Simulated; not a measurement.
# Magnetic states of V₂CoO₆

```
CELL_PARAMETERS angstrom
9.25600 -3.50800 0.00000
4.62800 1.75400 0.00000
-2.43382 0.00000 6.16283
ATOMIC_POSITIONS crystal
V 0.39890 0.81480 0.34460
V 0.09260 0.20220 0.65540
Co 0.00000 0.00000 0.00000
O 0.31750 0.67300 0.11000
O 0.16350 0.36500 0.89000
O 0.47600 0.97800 0.27700
O 0.01100 0.04800 0.72300
O 0.33800 0.70800 0.56400
O 0.14600 0.32400 0.43600
V 0.89890 0.81480 0.34460
V 0.59260 0.20220 0.65540
Co 0.50000 0.00000 0.00000
O 0.81750 0.67300 0.11000
O 0.66350 0.36500 0.89000
O 0.97600 0.97800 0.27700
O 0.51100 0.04800 0.72300
O 0.83800 0.70800 0.56400
O 0.64600 0.32400 0.43600
```

Method: PBE, PAW datasets, plane waves to 420 eV, 4×7×4 Γ-centred mesh, fermi-dirac occupations of width 0.050 eV. The atoms are fixed and numbered as listed; spin is collinear, without spin-orbit coupling.

Different starts of the self-consistent cycle ended in different solutions. Their moments in μB:

```tsv
state	Co3	Co12	other atoms together	size of the net moment a cell
A	2.41	-2.41	0.00	0.00
B	0.00	0.00	0.00	0.00
C	2.41	2.41	0.63	6.00
```

Site moments are taken in small spheres that don't touch (radius about 0.4 of the atom's shortest bond), so those of the magnetic atoms read low, and they needn't add up to the net moment. State B was run without spin polarisation.

Problem. What is the order in energy at zero smearing?

Solution. State C (parallel moments) comes first by a margin too small to trust; A (antiparallel, compensated) lies 0.2 meV above it, B (without moments) lies 104 meV above it, all counted an atom of the cell. The two lowest differ by only 1.8 meV for each atom with a column above, which mesh or functional could overturn.

Problem. What does magnetism gain here?

Solution. 104 meV an atom of the cell, or 935 meV for each Co atom, against state B, which has none. A run without spin would miss this and give wrong energies and forces. That state isn't the paramagnet, which keeps its moments, so this is no ordering energy.

Of 5 runs begun from atoms with typed moments, each in a different pattern, 3 ended in state C: one start isn't enough to call a state the ground state.

The cell is that of a Crystallography Open Database entry, unchanged but doubled along one cell vector so that moments can oppose.

Caveats: only orders that fit this cell and collinear spins were tried, so the true order may need a larger cell or canted moments; atoms and cell are not relaxed, and each state would relax in its own way; semilocal functionals without U often misplace the states of 3d oxides, halides and chalcogenides; the k mesh is coarse, so differences of a few meV are uncertain where a state is a metal; one start a pattern, so a lower state of the same pattern may exist; the atoms stand off equilibrium, with forces up to 0.6 eV/Å.
